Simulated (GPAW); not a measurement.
The system is BaHg.

```xyz
2
Lattice="4.1788 0.0000 0.0000 0.0000 4.1788 0.0000 0.0000 0.0000 4.1788" Properties=species:S:1:pos:R:3 pbc="T T T"
Hg    2.0894    2.0894    2.0894
Ba    0.0000    0.0000    0.0000
```

The cell comes from a database or a generator and needn't be the stable form of this composition.

Base run:

```yaml
Program: GPAW 26.7.0
Functional: BLYP
Potentials_or_basis: PAW data sets generated in the run's folder for this functional
Cutoff: 600 eV
Basis: pw
k_mesh: 7 × 7 × 7
Occupations: fermi-dirac, width 0.05 eV
Spin: no spin polarisation
```

Its results: pressure 2.8 GPa.

Q: After a change of settings the same cell gave: pressure -1.2 GPa. Which change was it?
A. functional from BLYP to PBEsol
B. functional from BLYP to LDA; potentials or basis from PAW data sets generated in the run's folder for this functional to the program's PAW data sets (release 1.2.1) made for this functional
C. functional from BLYP to PBE; potentials or basis from PAW data sets generated in the run's folder for this functional to GPAW PAW data sets (gpaw-data 1.2.1)
D. functional from BLYP to r2SCAN; potentials or basis from PAW data sets generated in the run's folder for this functional to GPAW PAW data sets (gpaw-data 1.2.1)

A: A.

PBEsol binds more tightly than BLYP, so the same cell stands under less pressure.

Time and hardware: 7 timed runs behind this (inputs of 2 atoms) took 54 s to 2.3 min of wall time each (median 57 s), on one thread of Intel Xeon Platinum 8488C (Sapphire Rapids). For example: BLYP band structure, 54 s; PBE band structure, 54 s; LDA band structure, 55 s; PBEsol band structure, 57 s; r2SCAN band structure, 2.3 min. Each time covers all that its run computed. The hosts were shared, so the times are rough.
